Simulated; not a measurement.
**AlH3 with an Al vacancy: field gradients at two levels of theory**

Cell: a supercell of AlH3 (space group R-3c) built from a structure deposited in the COD, with the ions relaxed around the defect (PBE).

```yaml
crystal:
  lattice:
    - [-4.43090, -2.55818, 3.92480]
    - [4.43090, -2.55818, 3.92480]
    - [0.00000, 5.11636, 3.92480]
  atoms:
    - { symbol: Al, position: [0.50000, 0.50000, 0.00000] }
    - { symbol: Al, position: [0.50000, 0.00000, 0.50000] }
    - { symbol: Al, position: [0.00000, 0.50000, 0.50000] }
    - { symbol: Al, position: [0.50000, 0.50000, 0.50000] }
    - { symbol: Al, position: [0.00000, 0.00000, 0.50000] }
    - { symbol: Al, position: [0.00000, 0.50000, 0.00000] }
    - { symbol: Al, position: [0.50000, 0.00000, 0.00000] }
    - { symbol: H, position: [0.43088, 0.56888, 0.74686] }
    - { symbol: H, position: [0.94529, 0.05615, 0.73978] }
    - { symbol: H, position: [0.92933, 0.56731, 0.25759] }
    - { symbol: H, position: [0.43070, 0.07164, 0.25624] }
    - { symbol: H, position: [0.74686, 0.43088, 0.56888] }
    - { symbol: H, position: [0.25759, 0.92933, 0.56731] }
    - { symbol: H, position: [0.25624, 0.43070, 0.07164] }
    - { symbol: H, position: [0.73978, 0.94529, 0.05615] }
    - { symbol: H, position: [0.56888, 0.74686, 0.43088] }
    - { symbol: H, position: [0.07164, 0.25624, 0.43070] }
    - { symbol: H, position: [0.05615, 0.73978, 0.94529] }
    - { symbol: H, position: [0.56731, 0.25759, 0.92933] }
    - { symbol: H, position: [0.56912, 0.43112, 0.25314] }
    - { symbol: H, position: [0.05471, 0.94385, 0.26022] }
    - { symbol: H, position: [0.07067, 0.43269, 0.74241] }
    - { symbol: H, position: [0.56930, 0.92836, 0.74376] }
    - { symbol: H, position: [0.25314, 0.56912, 0.43112] }
    - { symbol: H, position: [0.74241, 0.07067, 0.43269] }
    - { symbol: H, position: [0.74376, 0.56930, 0.92836] }
    - { symbol: H, position: [0.26022, 0.05471, 0.94385] }
    - { symbol: H, position: [0.43112, 0.25314, 0.56912] }
    - { symbol: H, position: [0.92836, 0.74376, 0.56930] }
    - { symbol: H, position: [0.94385, 0.26022, 0.05471] }
    - { symbol: H, position: [0.43269, 0.74241, 0.07067] }
```

Atom numbers follow the list; atoms alike are taken as one site, whose name carries the number of the first.

First run. All values are calculated (DFT, PBE, plane waves and PAW, scalar-relativistic, collinear spin, 420 eV cutoff, Γ-centred 3×3×3 k-points, Fermi–Dirac smearing 0.01 eV, cell charge -2), not measured. Start moments as typed (μB): 0 0 0 0 0 0 0 0 0.5 0 0 0 0 0 0.5 0 0 0.5 0 0 0.5 0 0 0 0 0 0.5 0 0 0.5 0 by atom.

```tsv
site	atom	V_zz (10²¹ V/m²)	η	m (μB)
Al1	1	2.03	0.24	0.00
Al5	5	-7.33	0.02	0.00
H8	8	1.20	0.17	0.00
H9	9	0.86	0.01	0.06
H10	10	1.21	0.21	0.02
H11	11	1.17	0.19	0.02
```

Second run. The same atoms and settings, except that the functional is r2SCAN and the cutoff is 500 eV.

Q: What does the second run give?

A: 

```
site  atom   V_zz     η  change of V_zz  m (μB)
 Al1     1   2.03  0.23            0.00    0.00
 Al5     5  -7.38  0.02           -0.05    0.00
  H8     8   1.22  0.16           +0.02    0.00
  H9     9   0.85  0.01           -0.01    0.07
 H10    10   1.22  0.20           +0.01    0.02
 H11    11   1.18  0.19           +0.01    0.02
```

The largest change of V_zz is on Al5, from -7.33 to -7.38. In per cent, |V_zz| changes by 0 to +1 on Al (all sites that start above 2). Sites with |V_zz| of 0.02 or less aren't listed. The absolute magnetisation of the cell goes from 1.0 to 1.1 μB.

The defect repeats with the cell of 31 atoms, so it feels its images: sites between two images don't show the values beside a lone defect, and zeros or small values of η there can come from the images' arrangement. Al and H carry a gradient in the pure host already, so the values there aren't the defect's effect alone. The relaxation keeps the symmetry of the vacancy's site, so distortions that break it, Jahn–Teller ones too, aren't explored. A uniform background compensates the cell's charge. The defect cell has no gap above 0.1 eV on its mesh, so the values can hang on the smearing and the k-mesh.
For the second run: The program didn't check the stability of this electronic state in full, so a lower one may lie near. With these PAW files V_zz is typically within 2 to 3 % of all-electron values, but misses above 10 % occur on Al.

Run times: of two timed runs behind this (inputs of 31 atoms), the shorter took 57 s of wall time and the longer 1.7 min, on one thread of Intel Xeon Platinum 8488C (Sapphire Rapids). Launch command: `dft run input.yaml --threads 1 --pin off --max-ram 2560MiB --backend cpu --events-out ev --progress --plain --runs-dir out`. The machines were shared, and the program was a development build.
